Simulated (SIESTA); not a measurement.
# PdPt under changes of volume

One of the cells (15.419 Å³/atom); the others are scaled copies at fixed shape and fractional positions:

```xyz
2
Lattice="1.3926 0.8040 4.5906 -1.3926 0.8040 4.5906 0.0000 -1.6080 4.5906" Properties=species:S:1:pos:R:3 pbc="T T T"
Pt    0.0000    0.0000    6.8859
Pd    0.0000    0.0000    0.0000
```

The cell comes from a database or a generator and needn't be the stable form of this composition.

```yaml
Program: SIESTA 5.4.2
Functional: PBE
Potentials_or_basis: PseudoDojo 0.4 standard (PBE files)
Basis: DZP (energy shift 0.003 Ry; two zetas on semicore shells)
Grid_cutoff: 800 Ry
Energy_shift: 0.003 Ry
k_mesh: 11 × 11 × 11
Occupations: fermi-dirac, width 0.05 eV
Spin: no spin polarisation
```

| volume (Å³/atom) | energy over the lowest point (meV/atom) | pressure (GPa) |
| --- | --- | --- |
| 14.210 | 88.52 | 24.1 |
| 14.512 | 49.71 | 17.4 |
| 14.814 | 23.21 | 11.2 |
| 15.419 | 0.00 | 1.7 |
| 15.721 | ? | ? |
| 16.024 | 9.54 | -6.1 |

**Question.** What does the run at 15.721 Å³/atom give?

**Answer.** Energy over the lowest point 1.10 meV/atom; pressure -2.5 GPa.

Worked out: A Birch-Murnaghan fit of order 3 (a polynomial in V^(-2/3)) to the other rows has its minimum at 15.52 Å³/atom with B0 = V·E''(V) = 211 GPa and B' = 5.8 at fixed shape and positions, which overstates the stiffness. It gives 1.22 meV/atom at 15.721 Å³/atom, against the run's 1.10, and -dE/dV = -2.6 GPa, against -2.5.

Energies are extrapolated to zero smearing.

Caveats: short orbitals over semicore shells can move pressures by several GPa; the basis of atomic orbitals isn't converged, which shifts pressures, moduli and gaps.

Time and hardware: 6 timed runs behind this (PBE single point; inputs of 2 atoms) took 3.9 to 5.1 min of wall time each (median 4.5 min), on one thread of Arm Neoverse V1. Launch command of the longest: `siesta < PdPt.fdf > PdPt.out 2>&1`. The hosts were shared with other jobs.
